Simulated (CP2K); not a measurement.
# WC (Qusongite) (P-6m2) in CP2K: reference runs, part 2 of 2

CP2K 2026.2. The steps go on from the part before.

### 3 Single point, PBE (atoms moved at random, drawn with an rms of 0.05 Å)

File wc_scf.inp:

```
&GLOBAL
  PROJECT wc_scf
  RUN_TYPE ENERGY_FORCE
  PRINT_LEVEL LOW
&END GLOBAL
&FORCE_EVAL
  METHOD QS
  STRESS_TENSOR ANALYTICAL
  &DFT
    BASIS_SET_FILE_NAME BASIS_MOLOPT_UZH
    POTENTIAL_FILE_NAME POTENTIAL_UZH
    &MGRID
      CUTOFF 450
      REL_CUTOFF 60
      NGRIDS 5
    &END MGRID
    &QS
      METHOD GPW
      EPS_DEFAULT 1.0E-10
    &END QS
    &KPOINTS
      SCHEME MONKHORST-PACK 10 10 9
      GAMMA_CENTERED T
      SYMMETRY T
      SYMMETRY_BACKEND SPGLIB
    &END KPOINTS
    &SCF
      SCF_GUESS ATOMIC
      EPS_SCF 1.0E-6
      MAX_SCF 100
      ADDED_MOS 13
      CHOLESKY OFF
      EPS_EIGVAL 1.0E-7
      &DIAGONALIZATION ON
        ALGORITHM STANDARD
      &END DIAGONALIZATION
      &MIXING ON
        METHOD BROYDEN_MIXING
        ALPHA 0.4
        BETA 1.5
        NBUFFER 8
      &END MIXING
      &SMEAR ON
        METHOD FERMI_DIRAC
        ELECTRONIC_TEMPERATURE [K] 580.226
      &END SMEAR
    &END SCF
    &XC
      &XC_FUNCTIONAL
        &GGA_X_PBE
        &END GGA_X_PBE
        &GGA_C_PBE
        &END GGA_C_PBE
      &END XC_FUNCTIONAL
    &END XC
    &PRINT
      &KPOINTS ON
      &END KPOINTS
      &MULLIKEN ON
      &END MULLIKEN
      &MO ON
        ENERGIES T
        OCCUPATION_NUMBERS T
        &EACH
          QS_SCF 0
        &END EACH
        ADD_LAST NUMERIC
      &END MO
      &LOWDIN ON
      &END LOWDIN
      &HIRSHFELD ON
        SHAPE_FUNCTION DENSITY
      &END HIRSHFELD
      &E_DENSITY_CUBE ON
        STRIDE 1
      &END E_DENSITY_CUBE
      &V_HARTREE_CUBE ON
        STRIDE 1
      &END V_HARTREE_CUBE
      &ELF_CUBE ON
        STRIDE 1
      &END ELF_CUBE
    &END PRINT
  &END DFT
  &SUBSYS
    &CELL
      ABC 2.9065000000 2.9065000000 2.8366000000
      ALPHA_BETA_GAMMA 90.0000000000 90.0000000000 120.0000000000
      PERIODIC XYZ
    &END CELL
    &COORD
      W   0.0075743390 0.0168092127 0.0552399484
      C   1.5104063225 0.8176758221 1.4748618040
    &END COORD
    &KIND W
      BASIS_SET TZVP-MOLOPT-PBE-GTH-q14
      POTENTIAL GTH-PBE-q14
    &END KIND
    &KIND C
      BASIS_SET TZVP-MOLOPT-PBE-GTH-q4
      POTENTIAL GTH-PBE-q4
    &END KIND
    &PRINT
      &ATOMIC_COORDINATES ON
      &END ATOMIC_COORDINATES
      &CELL ON
      &END CELL
    &END PRINT
  &END SUBSYS
  &PRINT
    &FORCES ON
    &END FORCES
    &STRESS_TENSOR ON
    &END STRESS_TENSOR
  &END PRINT
&END FORCE_EVAL
```

Potentials or basis: POTENTIAL_UZH W GTH-PBE-q14, C GTH-PBE-q4; TZVP-MOLOPT-PBE-GTH basis.

Command:

```sh
> OMP_NUM_THREADS=1 cp2k.psmp -i wc_scf.inp -o wc_scf.out
```

wc_scf.out:

```text

 CP2K| version string:                                       CP2K version 2026.2
 CP2K| Input file name                                                wc_scf.inp

 GLOBAL| Force Environment number                                              1
 GLOBAL| Basis set file name                                    BASIS_MOLOPT_UZH
 GLOBAL| Potential file name                                       POTENTIAL_UZH
 GLOBAL| MM Potential file name                                     MM_POTENTIAL
 GLOBAL| Coordinate file name                                      __STD_INPUT__
 GLOBAL| Method name                                                        CP2K
 GLOBAL| Project name                                                     wc_scf
 GLOBAL| Run type                                                   ENERGY_FORCE
 GLOBAL| FFT library                                                       FFTW3
[... 8 lines left out ...]
 GLOBAL| CPU model name                                                  UNKNOWN

 CELL| Volume [angstrom^3]:                                            20.752450
 CELL| Vector a [angstrom]:       2.907     0.000     0.000   |a| =     2.906500
 CELL| Vector b [angstrom]:      -1.453     2.517     0.000   |b| =     2.906500
 CELL| Vector c [angstrom]:       0.000     0.000     2.837   |c| =     2.836600
 CELL| Angle (b,c), alpha [degree]:                                    90.000000
 CELL| Angle (a,c), beta  [degree]:                                    90.000000
 CELL| Angle (a,b), gamma [degree]:                                   120.000000
 CELL| Numerically orthorhombic:                                              NO
 CELL| Periodicity                                                           XYZ

 CELL_REF| Volume [angstrom^3]:                                        20.752450
 CELL_REF| Vector a [angstrom     2.907     0.000     0.000   |a| =     2.906500
 CELL_REF| Vector b [angstrom    -1.453     2.517     0.000   |b| =     2.906500
 CELL_REF| Vector c [angstrom     0.000     0.000     2.837   |c| =     2.836600
 CELL_REF| Angle (b,c), alpha [degree]:                                90.000000
 CELL_REF| Angle (a,c), beta  [degree]:                                90.000000
 CELL_REF| Angle (a,b), gamma [degree]:                               120.000000
 CELL_REF| Numerically orthorhombic:                                          NO
 CELL_REF| Periodicity                                                       XYZ
[... 10 lines left out ...]

  Total number of            - Atomic kinds:                                   2
                             - Atoms:                                          2
                             - Shell sets:                                     2
                             - Shells:                                        18
                             - Primitive Cartesian functions:                 11
                             - Cartesian basis functions:                     59
[... 145 lines left out ...]
 MO|      6               0.315155               8.575814               2.000000
[... 378 lines left out ...]
 MO|     21               1.479313              40.254159               0.000000
 MO|     22               1.802161              49.039300               0.000000
 MO| Sum:                                                              16.000026
 MO| E(Fermi):            0.554392 a.u.         15.085786 eV

 [... the levels of further k-points ...]

 The electron density is written in Cube    file format to the file:

 wc_scf-ELECTRON_DENSITY-1_0.cube

 !-----------------------------------------------------------------------------!
                     Mulliken Population Analysis

 #  Atom  Element  Kind  Atomic population                           Net charge
       1     W        1         14.018498                             -0.018498
       2     C        2          3.981502                              0.018498
 # Total charge                             18.000000                  0.000000

 !-----------------------------------------------------------------------------!

 !-----------------------------------------------------------------------------!
                           Hirshfeld Charges

  #Atom  Element  Kind  Ref Charge     Population                    Net charge
      1       W      1      14.000         13.755                         0.245
      2       C      2       4.000          4.245                        -0.245

  Total Charge                                                           -0.000
 !-----------------------------------------------------------------------------!

 LOWDIN POPULATION ANALYSIS

 #  Atom  Element  Kind  Atomic population                           Net charge
       1     W        1         14.380322                             -0.380322
       2     C        2          3.619678                              0.380322
 # Total charge                             18.000000                  0.000000

               ----- ELF is computed on the real space grid -----

 ELF is written in Cube    file format to the file:

 wc_scf-ELF_S1-1_0.cube

 ENERGY| Total FORCE_EVAL ( QS ) energy [hartree]            -73.860282122354690

 FORCES| Atomic forces [hartree/bohr]
 FORCES|   Atom     x               y               z               |f|
 FORCES|      1  1.60443320E-02 -1.19845448E-02  3.77204895E-04   2.00297825E-02
 FORCES|      2 -1.60645655E-02  1.19923919E-02 -3.73560198E-04   2.00506178E-02
 FORCES| Sum    -2.02335313E-05  7.84705808E-06  3.64469740E-06
 FORCES| Total atomic force                                       2.20058158E-05

 STRESS| Analytical stress tensor [bar]
 STRESS|                        x                   y                   z
 STRESS|      x        4.88805874379E+04  -2.02485848091E+04   2.92461510925E+02
 STRESS|      y       -2.02485848091E+04   1.80964158613E+04  -2.10314607514E+02
 STRESS|      z        2.92461510925E+02  -2.10314607514E+02   3.34390594177E+04
 STRESS| 1/3 Trace                                             3.34720209056E+04
 STRESS| Determinant                                           1.58675625398E+13

 STRESS| Eigenvectors and eigenvalues of the analytical stress tensor [bar]
 STRESS|                        1                   2                   3
 STRESS| Eigenvalues   8.05371557374E+03   3.34342371536E+04   5.89281099894E+04
 STRESS|      x           0.444302952826     -0.013515491635      0.895774646658
 STRESS|      y           0.895873640778      0.004132006448     -0.444289709854
 STRESS|      z           0.002303447241      0.999900124017      0.013944035364
```

Results:

| Property | Result |
| --- | --- |
| Free energy | -2009.8405 eV |
| Pressure | 3.3 GPa |
| Largest force | 1.031 eV/Å |
| Band gap on the k mesh | none (metal or under the smearing width) |
| Mulliken charges | W -0.02; C +0.02 e |
| Hirshfeld charges | W +0.24; C -0.24 e |

Forces in eV/Å, atoms in the order of the input:
```
W    0.825 -0.616  0.019
C   -0.826  0.617 -0.019
```

Levels at points of the mesh, in eV from the Fermi level:
```tsv
k point	band 5	band 6	band 7	band 8	band 9	band 10	band 11	band 12	band 13	band 14
(0.00, 0.00, 0.00)	-14.45	-4.35	-3.41	-3.22	-0.02	3.21	3.33	5.14	5.98	6.74
(0.00, 0.50, 0.00)	-11.22	-6.93	-3.63	-3.53	-0.51	2.33	4.60	5.00	6.55	9.85
(0.50, 0.00, 0.00)	-11.18	-6.97	-3.64	-3.59	-0.48	2.34	4.58	4.98	6.69	9.83
(0.50, 0.50, 0.00)	-10.94	-7.25	-3.86	-3.57	-0.46	2.43	4.47	4.85	7.38	9.77
```

Caveat: Mulliken charges move with the basis; the basis of atomic orbitals isn't converged, which shifts pressures, moduli and gaps.
